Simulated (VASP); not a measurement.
The system is TePd.

```
CELL_PARAMETERS angstrom
4.15210 0.00000 0.00000
-2.07605 3.59582 0.00000
0.00000 0.00000 5.67190
ATOMIC_POSITIONS crystal
Te 0.33333 0.66667 0.25000
Te 0.66667 0.33333 0.75000
Pd 0.00000 0.00000 0.00000
Pd 0.00000 0.00000 0.50000
```

| Property | Result |
| --- | --- |
| Program | VASP 6.6.1 |
| Task | relaxation of cell and atoms |
| Functional | r2SCAN |
| Potentials or basis | VASP PAW PBE potentials, release 64 (Te, Pd) |
| Cutoff | 600 eV |
| k mesh | 12 × 12 × 7 |
| Occupations | methfessel-paxton, width 0.1 eV |
| Spin | no spin polarisation |

At the start: pressure 3.0 GPa; volume 21.17 Å³/atom.

**Question.** Where does the relaxation end?

**Answer.** Over 6 steps the energy falls by 5.4 meV/atom and the volume is 21.74 Å³/atom (+2.7 %); space group P6_3/mmc (No. 194, to 0.05 Å).

The path:
```
step  energy change (eV)  largest force (eV/Å)  pressure (GPa)  volume (Å³)
   1              0.0000                0.0000            3.02        84.68
   2              0.0039                0.0000           -2.93        89.67
   3             -0.0213                0.0000           -0.01        87.01
   4             -0.0213                0.0000            0.04        86.96
   5             -0.0215                0.0000            0.03        86.97
   6             -0.0216                0.0000            0.05        86.97
```

Final structure:
```xyz
4
Lattice="4.1819 0.0000 0.0000 -2.0910 3.6217 0.0000 0.0000 0.0000 5.7425" Properties=species:S:1:pos:R:3 pbc="T T T"
Te    0.0000    2.4144    1.4356
Te    2.0910    1.2072    4.3069
Pd    0.0000    0.0000    0.0000
Pd    0.0000    0.0000    2.8713
```

Caveat: the PAW data sets were made with another functional, which shifts forces and pressure a little.

Cost: the r2SCAN cell relaxation behind this (4 atoms in its input) took 17 min of wall time on one MPI rank of Intel Xeon 6975P-C (Granite Rapids). Launch command: `mpirun -np 1 vasp_std > vasp.out`. The host was shared with other jobs, which can slow a run.
